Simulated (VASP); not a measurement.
Wanted: an ASE script for a VASP 6.6.1 run.

```
Task                   : single point
Functional             : PBE
Potentials or basis    : VASP PAW PBE potentials, release 64 (Hf_pv, H)
Cutoff                 : 520 eV
k mesh                 : 11 × 11 × 11
Occupations            : gaussian, width 0.05 eV
Spin                   : no spin polarisation
Further INCAR settings : ALGO = Normal; EDIFF = 1.00e-07; NBANDS = 13
```

The structure of HfH2 lies in HfH2.cif:

```cif
data_HfH2
_cell_length_a 3.47800000
_cell_length_b 3.47800000
_cell_length_c 4.36100000
_cell_angle_alpha 90.00000000
_cell_angle_beta 90.00000000
_cell_angle_gamma 90.00000000
_space_group_name_H-M_alt 'I4/mmm'
_space_group_name_Hall '-I 4 2'
_space_group_IT_number 139
loop_
_space_group_symop_operation_xyz
'x,y,z'
'-x,-y,-z'
'-y,x,z'
'y,-x,-z'
'-x,-y,z'
'x,y,-z'
'y,-x,z'
'-y,x,-z'
'x,-y,-z'
'-x,y,z'
'-y,-x,-z'
'y,x,z'
'-x,y,-z'
'x,-y,z'
'y,x,-z'
'-y,-x,z'
'x+1/2,y+1/2,z+1/2'
'-x+1/2,-y+1/2,-z+1/2'
'-y+1/2,x+1/2,z+1/2'
'y+1/2,-x+1/2,-z+1/2'
'-x+1/2,-y+1/2,z+1/2'
'x+1/2,y+1/2,-z+1/2'
'y+1/2,-x+1/2,z+1/2'
'-y+1/2,x+1/2,-z+1/2'
'x+1/2,-y+1/2,-z+1/2'
'-x+1/2,y+1/2,z+1/2'
'-y+1/2,-x+1/2,-z+1/2'
'y+1/2,x+1/2,z+1/2'
'-x+1/2,y+1/2,-z+1/2'
'x+1/2,-y+1/2,z+1/2'
'y+1/2,x+1/2,-z+1/2'
'-y+1/2,-x+1/2,z+1/2'
loop_
_atom_site_label
_atom_site_type_symbol
_atom_site_symmetry_multiplicity
_atom_site_Wyckoff_symbol
_atom_site_fract_x
_atom_site_fract_y
_atom_site_fract_z
_atom_site_occupancy
Hf1 Hf 2 a 0.0000000000 0.0000000000 0.0000000000 1
H1 H 4 d 0.5000000000 0.0000000000 0.2500000000 1
```

These files were run (other wordings do the same):

run.py

```python
from ase.calculators.vasp import Vasp
from ase.dft.bandgap import bandgap
from ase.io import read

atoms = read('HfH2.cif', primitive_cell=True, subtrans_included=False)
calc = Vasp(
    directory='calc',
    xc='pbe',
    pp='PBE',
    setups='recommended',
    prec='Accurate',
    encut=520,
    ediff=1e-07,
    ismear=0,
    sigma=0.05,
    lreal=False,
    lasph=True,
    nelm=100,
    algo='Normal',
    isif=2,
    lwave=False,
    lcharg=False,
    kpts=[11, 11, 11],
    gamma=True,
    nbands=13,
)
atoms.calc = calc

print('energy (eV):', atoms.get_potential_energy())
print('free energy (eV):', atoms.get_potential_energy(force_consistent=True))
print('forces (eV/A):')
print(atoms.get_forces())
print('stress (eV/A^3, Voigt):', atoms.get_stress())
print('Fermi level (eV):', calc.get_fermi_level())
gap, top, bottom = bandgap(calc)
print('band gap (eV):', gap, 'from (spin, k, band)', top, 'to', bottom)
```

Potentials or basis: VASP PAW PBE potentials, release 64 (Hf_pv, H).

The run is started by

```sh
$ python run.py
```

It gave:

```yaml
Pressure: -1.3 GPa
Band_gap_on_the_k_mesh: none (metal or under the smearing width)
```

Wall time 18 s on 1 thread of Intel(R) Xeon(R) 6975P-C (Granite Rapids) (shared host), peak memory 0.17 GiB.
